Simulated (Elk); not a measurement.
# LuAu2 with the speed of light scaled

```
Lu Au
1.0
    -1.82247    1.82247    4.44871
     1.82247   -1.82247    4.44871
     1.82247    1.82247   -4.44871
Lu Au
1 2
Direct
  0.00000 0.00000 0.00000
  0.66394 0.66394 0.00000
  0.33606 0.33606 0.00000
```

The cell is Materials Project entry mp-1018152, used as a structure alone.

All numbers are LDA results (scalar-relativistic) from Elk 11.2.3 (with local patches), with a Γ-centred 12×12×12 k mesh, Fermi–Dirac smearing of 0.054 eV, R·Kmax = 7.5, lmax = 8, sphere radii Lu 2.61, Au 2.61 bohr, no spin polarisation. Methods: all-electron APW+lo with Dirac cores.

Spin–orbit coupling is left out of the bands (the Dirac cores keep it), which matters for the heavy atoms. Elk's basis wasn't converged run by run.

The speed of light is multiplied by the factor in the first column at a fixed cell: 100 is the non-relativistic limit, and factors under 1 make relativity stronger than in nature. Core levels are depths below the Fermi level (valence top where gapped); d and s states are counted within 12 eV under the Fermi level.

| c/c0 | N(EF), interpolated DOS (states/eV/atom) | Au 5s (eV) | Au 4p splitting (eV) | centre of filled d (eV) | filled s in the sphere (e) | sphere electrons − Z, Au |
| --- | --- | --- | --- | --- | --- | --- |
| 0.75 | 0.45 | 137.1 | 225.60 | -3.19 | 1.13 | ? |
| 1 | 0.34 | 106.2 | 97.31 | -4.52 | 0.73 | -1.184 |
| 1.15 | 0.34 | 99.2 | 68.57 | -4.85 | 0.66 | -1.197 |
| 5 | 0.37 | 82.9 | ? | -5.70 | 0.51 | -1.211 |
| 100 | ? | 82.2 | 0.01 | -5.75 | 0.50 | -1.211 |

Q: Give the missing entry: row "5", column "Au 4p splitting (eV)".

A: 3.02.

Q: Fill in "N(EF), interpolated DOS (states/eV/atom)" for the row "100".

A: 0.38.

Q: What belongs in the row "0.75", column "sphere electrons − Z, Au"?

A: -1.094.

Q: How does the Au 4p splitting scale with c?

A: From c/c0 = 0.75 to 5 it falls from 225.60 to 3.02 eV, a power of c^-2.27. First-order theory gives c^−2; the excess comes from higher orders in (Z/c)², which pull the p1/2 state in.

Run times: 5 timed runs behind this (inputs of 3 atoms) took 4.6 to 5.6 min of wall time each (median 5.1 min), on one thread of Arm Neoverse N1. Launch command: `OMP_NUM_THREADS=1 elk`. The hosts were shared with other jobs.
